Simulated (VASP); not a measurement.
A run of VASP 6.6.1:

Contents of INCAR:

```
PREC     = Accurate       # precision mode
ENCUT    = 900            # plane-wave cutoff, eV
EDIFF    = 1E-6           # SCF threshold, eV
ISMEAR   = -1             # smearing method
SIGMA    = 0.05           # smearing width, eV
LREAL    = False          # projectors in reciprocal space
LASPH    = True           # aspherical terms in the spheres
NELM     = 60             # most SCF steps
ALGO     = Normal         # electronic algorithm
ISIF     = 3              # what is computed and relaxed
LWAVE    = False          # write WAVECAR
LCHARG   = False          # write CHGCAR
GGA      = PE             # functional
IBRION   = 2              # ionic algorithm
NSW      = 40             # ionic steps
EDIFFG   = -0.02          # ionic threshold
```

File KPOINTS:

```
regular mesh
0
Gamma
  11 11 11
```

The input POSCAR:

```
TiH
1.0
    0.0000000000      2.0896972200      2.0896972200
    2.0896972200      0.0000000000      2.0896972200
    2.0896972200      2.0896972200      0.0000000000
Ti H
1 1
Direct
    0.0000000000      0.0000000000      0.0000000000
    0.5000000000      0.5000000000      0.5000000000
```

Potentials or basis: VASP PAW PBE potentials, release 64 (Ti_sv_GW, H_GW).

Launch:

```sh
$ cat potpaw_PBE.64/Ti_sv_GW/POTCAR potpaw_PBE.64/H_GW/POTCAR > POTCAR
$ mpirun -np 1 vasp_std > vasp.out
```

Hardware: 1 thread of Intel(R) Xeon(R) 6975P-C (Granite Rapids), with other jobs on the host.

Q: How long does it take, and how much memory?

A: Wall time 33 s on 1 thread of Intel(R) Xeon(R) 6975P-C (Granite Rapids), on a shared host, peak memory 0.2 GiB. Counts: scf iterations 20, k points 56, ion steps 2.
